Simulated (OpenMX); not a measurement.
# CaF2 (Fluorite) in OpenMX: convergence with criterion

Input of the first run (criterion 1.0e-3); the others differ in this setting and in those tied to it:

The input CaF2.dat:

```
System.CurrrentDirectory             ./
System.Name                          CaF2
DATA.PATH                            ./DFT_DATA13
level.of.stdout                      1
level.of.fileout                     0
Species.Number                       2
<Definition.of.Atomic.Species
  Ca  Ca9.0-s3p2             Ca_PBE13
  F   F6.0-s2p2              F_PBE13
Definition.of.Atomic.Species>

Atoms.Number                         3
Atoms.SpeciesAndCoordinates.Unit     FRAC
<Atoms.SpeciesAndCoordinates
    1  Ca    0.0099390000   -0.0174100000    0.0084930000   5.000  5.000
    2  F     0.7534190000    0.7270540000    0.7625070000   3.500  3.500
    3  F     0.2475190000    0.2562530000    0.2556390000   3.500  3.500
Atoms.SpeciesAndCoordinates>

Atoms.UnitVectors.Unit               Ang
<Atoms.UnitVectors
     0.0000000000    2.7310000000    2.7310000000
     2.7310000000    0.0000000000    2.7310000000
     2.7310000000    2.7310000000    0.0000000000
Atoms.UnitVectors>

scf.XcType                           GGA-PBE
scf.SpinPolarization                 off
scf.ElectronicTemperature            580.226
scf.energycutoff                     400.0
scf.maxIter                          100
scf.EigenvalueSolver                 band
scf.Kgrid                            7 7 7
scf.Mixing.Type                      rmm-diisk
scf.Init.Mixing.Weight               0.05
scf.Min.Mixing.Weight                0.001
scf.Max.Mixing.Weight                0.3
scf.Mixing.History                   25
scf.Mixing.StartPulay                8
scf.criterion                        1.0e-3
scf.stress.tensor                    on
MD.Type                              nomd
```

Potentials or basis: OpenMX 2013 PBE set, Ca9.0-s3p2, F6.0-s2p2, grid cutoff 400 Ry.

Run with:

```bash
$ openmx CaF2.dat -nt 1 > CaF2.std
```

The cell isn't the ideal one: atoms moved at random, drawn with an rms of 0.05 Å.

Hardware: 1 thread of Arm Neoverse N1, on a shared host.

| criterion | energy less the tightest run, at zero smearing (meV/atom) | SCF cycles | CPU time (s) | peak memory (GiB) |
| --- | --- | --- | --- | --- |
| 1.0e-3 | 0.05 | 12 | 86 | 0.61 |
| 1.0e-4 | 0.01 | 13 | 89 | 0.61 |
| 1.0e-5 | 0.01 | 14 | 92 | 0.61 |
| 1.0e-6 | 0.00 | 16 | 98 | 0.61 |
| 1.0e-7 | 0.00 | 18 | 100 | 0.61 |
| 1.0e-8 | 0.00 | 19 | 110 | 0.61 |
| 1.0e-9 | 0.00 | 19 | 100 | 0.61 |
| 1.0e-10 | 0.00 | 19 | 100 | 0.61 |

Against the tightest run, the energy stays within 1 meV/atom from 1.0e-3 on. The tightest run that finished is the yardstick and may itself not be fully converged.

Caveat, for the tightest run too: an odd mesh through Γ misses points on the zone boundary, where band edges often lie; the basis of atomic orbitals isn't converged, which shifts pressures, moduli and gaps.
